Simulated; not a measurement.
The cell is a 5-atom cell of KMgH3 started from a crystallographic database with hydrogen sites as listed; cell and atoms were relaxed with r2SCAN. It is cubic, Pm-3m (No. 221); conventional cell a = 3.992 Å, 12.72 Å³ an atom. K is surrounded by 12 H at 2.82 Å; Mg is surrounded by 6 H at 2.00 Å; H is surrounded by 2 Mg at 2.00 Å and 4 K at 2.82 Å.

```xyz
5
Lattice="3.9920 0.0000 0.0000 0.0000 3.9920 0.0000 0.0000 0.0000 3.9920" Properties=species:S:1:pos:R:3 pbc="T T T"
K     0.0000    0.0000    0.0000
Mg    1.9960    1.9960    1.9960
H     0.0000    1.9960    1.9960
H     1.9960    0.0000    1.9960
H     1.9960    1.9960    0.0000
```

4 runs of a plane-wave code on this cell differ in the functional (and in the settings that go with it). Levels are in eV from each run's valence top; v1 is the last filled band, c1 the first empty one.

Run A, mean stress -0.3 GPa (compression positive):
```
point     v2     v1    c1    c2
    Γ  -0.49  -0.49  8.23  8.23
    X  -3.02   0.00  7.81  7.81
    M  -2.14  -2.14  5.83  8.85
    R  -2.32  -2.32  4.74  8.00
```

Run B, mean stress 0.0 GPa (compression positive):
```
point     v2     v1    c1    c2
    Γ  -0.45  -0.45  6.59  6.59
    X  -2.74   0.00  6.11  6.11
    M  -1.92  -1.92  4.29  7.09
    R  -2.10  -2.10  3.20  6.41
```

Run C, mean stress +0.9 GPa (compression positive):
```
point     v2     v1    c1    c2
    Γ  -0.46  -0.46  5.96  5.96
    X  -2.76   0.00  5.48  5.48
    M  -1.91  -1.91  3.72  6.40
    R  -2.09  -2.09  2.54  5.83
```

Run D, mean stress -2.2 GPa (compression positive):
```
point     v2     v1    c1    c2
    Γ  -0.51  -0.51  5.58  5.58
    X  -2.92   0.00  5.10  5.10
    M  -2.01  -2.01  3.28  6.16
    R  -2.20  -2.20  2.14  5.43
```

Q: Match the runs to LDA, PBE, r2SCAN, r2SCAN0.

A: A is r2SCAN0, B is r2SCAN, C is PBE, D is LDA. In order of the gap: LDA 2.14, PBE 2.54, r2SCAN 3.20, r2SCAN0 4.74 eV. The stress vanishes for r2SCAN, which relaxed the cell.

No spin polarisation and no zero-point or thermal motion.

The program warns that its thresholds are loose for a hybrid's stress.

The meshes of the hybrids are coarse, so their gaps aren't converged to the digits shown.

Wall times with 5 atoms in the input: LDA single point, 0.75 s on 2 threads; PBE band structure, 1.2 s on 2 threads; PBE relaxation, 1.2 s on 2 threads; r2SCAN single point, 1.5 s on 2 threads; r2SCAN relaxation, 4.3 s on 2 threads; r2SCAN0 single point, 13 s on one NVIDIA H100 GPU, with 2 threads. They ran on 2 threads of AMD EPYC 7R13 (Zen 3), plus one NVIDIA H100 GPU for one of the runs. This isn't a like-for-like benchmark. The hosts were shared with other jobs. The program was a development build.
